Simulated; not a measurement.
Bi: equation of state with r2SCAN

Bi:

```
Bi
1.0
    -1.98143    1.98143    1.98143
     1.98143   -1.98143    1.98143
     1.98143    1.98143   -1.98143
Bi
1
Direct
  0.00000 0.00000 0.00000
```

This isn't the form of Bi at room conditions, which is rhombohedral.

| Property | Result |
| --- | --- |
| Program | unnamed code |
| Task | equation of state |
| Functional | r2SCAN |
| Potentials or basis | all-electron LAPW, scalar-relativistic |
| Basis error allowed | 0.001 eV/atom |
| k mesh | 9 × 9 × 9 |
| Occupations | fermi-dirac, width 0.05 eV |
| Spin | no spin polarisation |

```
Equilibrium volume                      : 31.17 Å³/atom
Bulk modulus                            : 57 GPa
Pressure derivative of the bulk modulus : 3.9
```

Energy against volume, from the lowest point:
```
volume (Å³/atom)  energy (meV/atom)
          29.250              23.28
          29.872              10.29
          30.495               2.68
          31.117               0.00
          31.739               1.79
          32.362               7.61
          32.984              17.05
```

All runs of the series together: 26 s on 1 thread of AMD EPYC 7R13 Processor (Zen 3) (shared host).
